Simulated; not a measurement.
Ge2Mo:

```
CELL_PARAMETERS angstrom
-1.66010 1.66010 4.09319
1.66010 -1.66010 4.09319
1.66010 1.66010 -4.09319
ATOMIC_POSITIONS crystal
Mo 0.00000 0.00000 0.00000
Ge 0.33833 0.33833 0.00000
Ge 0.66167 0.66167 0.00000
```

The cell comes from a database or a generator and needn't be the stable form of this composition.

Base run:

| Item | Value |
| --- | --- |
| Program | unnamed code |
| Functional | PBEsol |
| Potentials or basis | all-electron LAPW, scalar-relativistic |
| Cutoff | 239 eV |
| Density cutoff | 954 eV |
| Basis error allowed | 0.002 eV/atom |
| k mesh | 11 × 11 × 11 |
| Occupations | fermi-dirac, width 0.05 eV |
| Spin | no spin polarisation |

Its results: pressure -2.3 GPa; largest force 0.062 eV/Å.

Task: After a change of settings the same cell gave: pressure -5.8 GPa; largest force 0.010 eV/Å. Which change was it?
A. potentials or basis from all-electron LAPW, scalar-relativistic to all-electron LAPW, non-relativistic
B. potentials or basis from all-electron LAPW, scalar-relativistic to all-electron LAPW, inner shells corrected to Dirac's equation
C. functional from PBEsol to LDA
D. k mesh from 11 × 11 × 11 to 7 × 7 × 7; occupations from fermi-dirac, width 0.05 eV to fermi-dirac, width 0.03 eV

Result: C.

LDA binds more tightly than PBEsol, so the same cell stands under less pressure.

Not every run made on this cell is shown here.

Time and hardware: 8 timed runs behind this (inputs of 3 atoms) took 9.9 to 41 s of wall time each (median 31 s), on 2 threads of various Arm Neoverse and Intel Xeon processors. For example: PBEsol single point (2 runs), 9.9 to 41 s each; LDA band structure, 30 s; PBEsol band structure (3 runs), 32 s each. The times give a sense of scale, and aren't a controlled comparison. The hosts were shared with other jobs. The program was a development build.
